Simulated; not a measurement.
**Self-consistent spin–orbit runs of MnSn₂ along several axes**

The calculation used DFT PBE, spin-orbit coupling, plane waves, PAW.

```yaml
crystal:
  lattice:
    - [-3.32300, 3.32300, 2.71250]
    - [3.32300, -3.32300, 2.71250]
    - [3.32300, 3.32300, -2.71250]
  atoms:
    - { symbol: Mn, position: [0.75000, 0.75000, 0.00000] }
    - { symbol: Mn, position: [0.25000, 0.25000, 0.00000] }
    - { symbol: Sn, position: [0.15900, 0.65900, 0.81800] }
    - { symbol: Sn, position: [0.65900, 0.84100, 0.50000] }
    - { symbol: Sn, position: [0.84100, 0.34100, 0.18200] }
    - { symbol: Sn, position: [0.34100, 0.15900, 0.50000] }
```

The plane-wave cutoff is 420 eV. The Γ-centred k-mesh is 8×8×8. The occupation rule is Gaussian smearing, 0.1 eV, the list of starting moments (μB, in atom order) is 4 4 0 0 0 0 and the check for lower electronic states after the SCF is on.

The moments start along each conventional axis in turn. Free energies count from the first axis and are rough on this mesh. The states are those that the runs reached from these starts; a lower one can exist.

```tsv
axis	Cartesian direction	ΔF (meV/cell)	site spin moments along the axis, as the non-collinear run integrates them (μB)
c	0.000 0.000 1.000	0.000	Mn +2.32 (×2), Sn -0.06 (×4)
a	1.000 0.000 0.000	-1.069	Mn +2.32 (×2), Sn -0.06 (×4)
```

Cost: 2 runs of about 7.4 core-minutes in all, on AMD EPYC 9R45 (Zen 5) (shared hosts).